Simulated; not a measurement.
# CdO: changes ranked by their effect on the pressure

```
CELL_PARAMETERS angstrom
0.00000 2.34815 2.34815
2.34815 0.00000 2.34815
2.34815 2.34815 0.00000
ATOMIC_POSITIONS crystal
Cd 0.00000 0.00000 0.00000
O 0.50000 0.50000 0.50000
```

Atom numbers follow the list: Cd1, O2.

The cell comes from COD entry 9006671, which wasn't checked; take it as a given geometry.

Theory: DFT, PBE, all-electron LAPW, scalar-relativistic.

Settings: a Γ-centred 11×11×11 k mesh, Fermi–Dirac smearing of 0.01 eV, basis error target 0.5 meV/atom, no spin polarisation.

In this reference run the pressure is 6.3 GPa (positive in compression). Each change below is made alone, on the same k mesh, with fractional coordinates held unless an atom is moved; x, y and z are the Cartesian axes.

Problem. Order the changes by the shift of the pressure, most negative first.
A. functional lda
B. volume scaled by 1.03
C. spin-orbit coupling on
D. no relativity
E. functional r2scan
F. volume scaled by 0.97

Solution. A (-12.2 GPa), E (-5.5 GPa), B (-4.3 GPa), C (0.0 GPa), D (+2.1 GPa), F (+5.1 GPa).

Time and hardware: 7 timed runs behind this (inputs of 2 atoms) took 14 s to 2.5 min of wall time each (median 17 s), on one thread (processor not recorded). The program was a development build.
